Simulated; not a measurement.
## 79Br nuclear quadrupole resonance in K2TeBr6

Cell: a COD entry, ions relaxed with PBE at fixed cell.

Space group Fm-3m (No. 225); a = 10.7800 Å.

| site | Wyckoff | site symmetry | x | y | z |
| --- | --- | --- | --- | --- | --- |
| K | 8c | -43m | 0.2500 | 0.2500 | 0.2500 |
| Te | 4a | m-3m | 0.0000 | 0.0000 | 0.0000 |
| Br | 24e | 4m.m | 0.2524 | 0.5000 | 0.5000 |

One atom of each set is listed; the run and its k-mesh use a cell of 9 atoms with edges of 7.62, 7.62, 7.62 Å.

All values are calculated (DFT, PBE, plane waves and PAW, scalar-relativistic, 420 eV cutoff, Γ-centred 5×5×5 k-points, Fermi–Dirac smearing 0.02 eV), not measured.

79Br: I = 3/2, Q = 308.7 mb (year-2017 value). Static lattice, zero field.

Q: At which frequencies do the 79Br NQR lines lie?

A: For I = 3/2 there is one line, ν = (|C_Q|/2)(1 + η²/3)^½.

| site | atoms | V_zz (10²¹ V/m²) | C_Q (MHz) | η | line frequencies (MHz) |
| --- | --- | --- | --- | --- | --- |
| Br | 6 | 36.2 | 270 | 0.00 | 135.1 |

Q: And for ⁸¹Br (I = 3/2, Q = 257.9 mb) on Br?

A: C_Q scales with Q to 226 MHz, with lines at 112.9 MHz.

An axis of threefold or higher order runs through Br, so V_zz lies along it and η is zero.

Without spin–orbit coupling the gradients at and beside Te can be off by some per cent, at some sites by more.

The run behind this (9 atoms in its input) needed 34 s (wall time) on one thread of Arm Neoverse V1. Command: `dft run input.yaml --threads 1 --pin off --max-ram 2560MiB --backend cpu --events-out ev --progress --plain --runs-dir out`. The host was shared, so the time is rough. The program was a development build.
